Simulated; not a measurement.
A run of the program is set up as follows.

File input.yaml:

```yaml
crystal:
  lattice:
    - [3.4935526974, -1.89439051, 0.0]
    - [3.4935526974, 1.89439051, 0.0]
    - [-1.6526280401, 0.0, 10.0153380938]
  atoms:
    - { symbol: "Y", position: [0.420029, 0.401102, 0.143905] }
    - { symbol: "Y", position: [0.586379, 0.605006, 0.859118] }
    - { symbol: Br, position: [0.806569, 0.786157, 0.334024] }
    - { symbol: Br, position: [0.210373, 0.196321, 0.673191] }
    - { symbol: C, position: [0.08193, 0.094429, 0.030751] }
    - { symbol: C, position: [0.922495, 0.909671, 0.967622] }
hamiltonian:
  xc: pbe
  pseudopotentials: { kind: paw }
kpoints:
  mp_grid: { grid: [8, 8, 3] }
scf:
  occupations: { method: fermi_dirac, width: 0.05 }
output:
  forces: true
  stress: true
  eigenvalues: true
```

Potentials or basis: built-in PAW.

The run is started by

```console
$ dft run input.yaml --threads 2 --pin off --max-ram 5120MiB --backend cpu --events-out ev --progress --plain --runs-dir out
```

(1) What does it give for the largest force?

(2) What does it give for the band gap on the k mesh?

(3) What does it give for the pressure?

Results:

(1) 3.738 eV/Å.

(2) none (metal or under the smearing width).

(3) 3.0 GPa.

Cost: the PBE single point behind this (6 atoms in its input) took 13 s of wall time on 2 threads of Arm Neoverse V2, with a peak memory of 0.54 GiB. The host was shared, so the time is rough. The program was a development build.
